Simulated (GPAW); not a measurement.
PtSe2 (Sudovikovite):

```xyz
3
Lattice="3.7240 0.0000 0.0000 -1.8620 3.2251 0.0000 0.0000 0.0000 5.0620" Properties=species:S:1:pos:R:3 pbc="T T T"
Pt    0.0000    0.0000    0.0000
Se    1.8620    1.0750    3.7965
Se    0.0000    2.1501    1.2655
```

| Property | Result |
| --- | --- |
| Program | GPAW 26.7.0 |
| Task | relaxation of cell and atoms |
| Functional | PBEsol |
| Dispersion | D3(BJ)+ATM |
| Potentials or basis | PAW data sets generated in the run's folder for this functional |
| Cutoff | 600 eV |
| Basis | pw |
| k mesh | 7 × 7 × 5 |
| Occupations | fermi-dirac, width 0.05 eV |
| Spin | no spin polarisation |

At the start: pressure -0.8 GPa; volume 20.27 Å³/atom.

**Question.** How do energy, volume and symmetry change on relaxing?

**Answer.** Over 11 steps the energy falls by 25.9 meV/atom and the volume is 18.91 Å³/atom (-6.7 %); space group P-3m1 (No. 164, to 0.05 Å).

The path:
```
step  energy change (eV)  largest force (eV/Å)  pressure (GPa)  volume (Å³)
   1              0.0000                0.3883           -0.76        60.80
   2             -0.0049                0.3406           -0.97        60.71
   3             -0.0395                0.2035           -2.57        59.24
   4             -0.0453                0.2164           -2.13        58.77
   5             -0.0592                0.1053            0.68        56.95
   6             -0.0616                0.0322            0.93        56.96
   7             -0.0679                0.1068            1.26        56.93
   8             -0.0735                0.1504            1.06        56.83
   9             -0.0769                0.0854            0.45        56.70
  10             -0.0776                0.0236            0.10        56.72
  11             -0.0776                0.0012            0.00        56.73
```

Final structure:
```
Pt Se
1.0
     3.74091    0.00000    0.00000
    -1.87046    3.23972    0.00000
     0.00000    0.00000    4.68123
Pt Se
1 2
Direct
  0.00000 0.00000 0.00000
  0.66667 0.33333 0.72988
  0.33333 0.66667 0.27012
```

Caveat: the real-space grid changes only in steps as the cell moves; pairwise dispersion overbinds metals, which lowers pressure and volume.

The GPAW run behind this (3 atoms in its input) needed 5 min on one thread of Arm Neoverse V2. The host was shared with other jobs.
